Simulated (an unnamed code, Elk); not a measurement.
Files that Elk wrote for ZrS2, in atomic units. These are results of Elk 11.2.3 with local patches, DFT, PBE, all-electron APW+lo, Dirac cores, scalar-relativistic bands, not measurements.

```xyz
3
Lattice="3.6300 0.0000 0.0000 -1.8150 3.1437 0.0000 0.0000 0.0000 5.8500" Properties=species:S:1:pos:R:3 pbc="T T T"
Zr    0.0000    0.0000    0.0000
S     0.0000    2.0958    1.4578
S     1.8150    1.0479    4.3922
```

The cell is COD entry 5910006, as deposited and not checked against the literature; nothing was relaxed.

Sampling and basis: a Γ-centred 9×9×5 k mesh, Fermi–Dirac smearing of 0.0136 eV, R·Kmax = 8 on the mean sphere radius, lmax = 10, no spin polarisation; local orbitals for empty d or f shells were added to the species files; the unnamed code's LAPW agrees with Elk's plain run of this crystal within 0.15 eV in the gap (where the two part, Elk's levels and gaps are left out).

EVALCORE.OUT

```
Species :    1 (Zr), atom :    1
 n =  1, l =  0, k =  1 :   -654.3720396    
 n =  2, l =  0, k =  1 :   -90.30793848    
 n =  2, l =  1, k =  1 :   -82.63155470    
 n =  2, l =  1, k =  2 :   -79.47632501    
 n =  3, l =  0, k =  1 :   -14.46326248    
 n =  3, l =  1, k =  1 :   -11.60598090    
 n =  3, l =  1, k =  2 :   -11.10363126    
 n =  3, l =  2, k =  2 :   -6.068011351    
 n =  3, l =  2, k =  3 :   -5.976237082    
Species :    2 (S), atom :    1
 n =  1, l =  0, k =  1 :   -87.93615805    
 n =  2, l =  0, k =  1 :   -7.314493542    
 n =  2, l =  1, k =  1 :   -5.315888438    
 n =  2, l =  1, k =  2 :   -5.269535531    
Species :    2 (S), atom :    2
 n =  1, l =  0, k =  1 :   -87.93615805    
 n =  2, l =  0, k =  1 :   -7.314493542    
 n =  2, l =  1, k =  1 :   -5.315888438    
 n =  2, l =  1, k =  2 :   -5.269535531
```

EFG.OUT

```
(electric field gradient tensor is in Cartesian coordinates)
Species :    1 (Zr), atom :    1
 EFG tensor :
 -0.7455747267E-01  0.3011662029E-10 -0.2390285559E-10
  0.3011662029E-10 -0.7455747264E-01  0.9739739466E-11
 -0.2390285559E-10  0.9739739466E-11  0.1491149453    
 trace :   0.9436895709E-15
 eigenvalues :
 -0.7455747269E-01 -0.7455747262E-01  0.1491149453    
Species :    2 (S), atom :    1
 EFG tensor :
  0.9312207218E-02  0.8406701324E-11 -0.1212435260E-10
  0.8406701324E-11  0.9312207216E-02  0.4603693756E-11
 -0.1212435260E-10  0.4603693756E-11 -0.1862441443E-01
 trace :  -0.9367506770E-16
 eigenvalues :
 -0.1862441443E-01  0.9312207208E-02  0.9312207225E-02
Species :    2 (S), atom :    2
 EFG tensor :
  0.9312207218E-02  0.8406733900E-11 -0.1212443357E-10
  0.8406733900E-11  0.9312207216E-02  0.4603753121E-11
 -0.1212443357E-10  0.4603753121E-11 -0.1862441443E-01
 trace :   0.4163336342E-16
 eigenvalues :
 -0.1862441443E-01  0.9312207208E-02  0.9312207225E-02
```

LINENGY.OUT

```
Species : 1 (Zr), atom : 1
 APW functions :
  l = 0, energy derivative = 0 :   0.1500000000    
  l = 1, energy derivative = 0 :   0.1500000000    
  l = 2, energy derivative = 0 :   0.1500000000    
  l = 3, energy derivative = 0 :   0.1500000000    
  l = 4, energy derivative = 0 :   0.1500000000    
  l = 5, energy derivative = 0 :   0.1500000000    
  l = 6, energy derivative = 0 :   0.1500000000    
  l = 7, energy derivative = 0 :   0.1500000000    
  l = 8, energy derivative = 0 :   0.1500000000    
  l = 9, energy derivative = 0 :   0.1500000000    
  l = 10, energy derivative = 0 :   0.1500000000    
 local-orbital functions :
  l.o. = 1, l = 0, energy derivative = 0 :   0.1500000000    
  l.o. = 1, l = 0, energy derivative = 1 :   0.1500000000    
  l.o. = 2, l = 1, energy derivative = 0 :   0.1500000000    
  l.o. = 2, l = 1, energy derivative = 1 :   0.1500000000    
  l.o. = 3, l = 2, energy derivative = 0 :   0.1500000000    
  l.o. = 3, l = 2, energy derivative = 1 :   0.1500000000    
  l.o. = 4, l = 0, energy derivative = 0 :   0.1500000000    
  l.o. = 4, l = 0, energy derivative = 0 :   -1.594991847    
  l.o. = 5, l = 1, energy derivative = 0 :   0.1500000000    
  l.o. = 5, l = 1, energy derivative = 0 :  -0.7692000577    
Species : 2 (S), atom : 1
 APW functions :
  l = 0, energy derivative = 0 :   0.1500000000    
  l = 1, energy derivative = 0 :   0.1500000000    
  l = 2, energy derivative = 0 :   0.1500000000    
  l = 3, energy derivative = 0 :   0.1500000000    
  l = 4, energy derivative = 0 :   0.1500000000    
  l = 5, energy derivative = 0 :   0.1500000000    
  l = 6, energy derivative = 0 :   0.1500000000    
  l = 7, energy derivative = 0 :   0.1500000000    
  l = 8, energy derivative = 0 :   0.1500000000    
  l = 9, energy derivative = 0 :   0.1500000000    
  l = 10, energy derivative = 0 :   0.1500000000    
 local-orbital functions :
  l.o. = 1, l = 0, energy derivative = 0 :   0.1500000000    
  l.o. = 1, l = 0, energy derivative = 1 :   0.1500000000    
  l.o. = 2, l = 1, energy derivative = 0 :   0.1500000000    
  l.o. = 2, l = 1, energy derivative = 1 :   0.1500000000    
  l.o. = 3, l = 0, energy derivative = 0 :   0.1500000000    
  l.o. = 3, l = 0, energy derivative = 0 :   0.7762406989E-01
  l.o. = 4, l = 2, energy derivative = 0 :   0.3000000000    
  l.o. = 4, l = 2, energy derivative = 1 :   0.3000000000    
  l.o. = 5, l = 2, energy derivative = 0 :   0.3000000000    
  l.o. = 5, l = 2, energy derivative = 1 :   0.3000000000    
  l.o. = 5, l = 2, energy derivative = 2 :   0.3000000000    
Species : 2 (S), atom : 2
 APW functions :
  l = 0, energy derivative = 0 :   0.1500000000    
  l = 1, energy derivative = 0 :   0.1500000000    
  l = 2, energy derivative = 0 :   0.1500000000    
  l = 3, energy derivative = 0 :   0.1500000000    
  l = 4, energy derivative = 0 :   0.1500000000    
  l = 5, energy derivative = 0 :   0.1500000000    
  l = 6, energy derivative = 0 :   0.1500000000    
  l = 7, energy derivative = 0 :   0.1500000000    
  l = 8, energy derivative = 0 :   0.1500000000    
  l = 9, energy derivative = 0 :   0.1500000000    
  l = 10, energy derivative = 0 :   0.1500000000    
 local-orbital functions :
  l.o. = 1, l = 0, energy derivative = 0 :   0.1500000000    
  l.o. = 1, l = 0, energy derivative = 1 :   0.1500000000    
  l.o. = 2, l = 1, energy derivative = 0 :   0.1500000000    
  l.o. = 2, l = 1, energy derivative = 1 :   0.1500000000    
  l.o. = 3, l = 0, energy derivative = 0 :   0.1500000000    
  l.o. = 3, l = 0, energy derivative = 0 :   0.7762406989E-01
  l.o. = 4, l = 2, energy derivative = 0 :   0.3000000000    
  l.o. = 4, l = 2, energy derivative = 1 :   0.3000000000    
  l.o. = 5, l = 2, energy derivative = 0 :   0.3000000000    
  l.o. = 5, l = 2, energy derivative = 1 :   0.3000000000    
  l.o. = 5, l = 2, energy derivative = 2 :   0.3000000000
```

Question: Convert the first atom's largest eigenvalue in EFG.OUT to Vzz in SI units.

Answer: Elk prints second derivatives of an electron's potential energy, so Vzz = −(0.1491) × 9.7174×10²¹ V/m² = -1.45×10²¹ V/m².

Question: The reference level, the valence-band top, lies at 0.20036 Ha. How far below it, in eV, is the 3s level of the first atom?

Answer: 399.02 eV.

Wall-clock times with 3 atoms in the input: unnamed code, 60 s, on one thread of Intel Xeon Platinum 8259CL (Skylake/Cascade Lake). The hosts were shared, so the times are rough. The unnamed code was a development build.
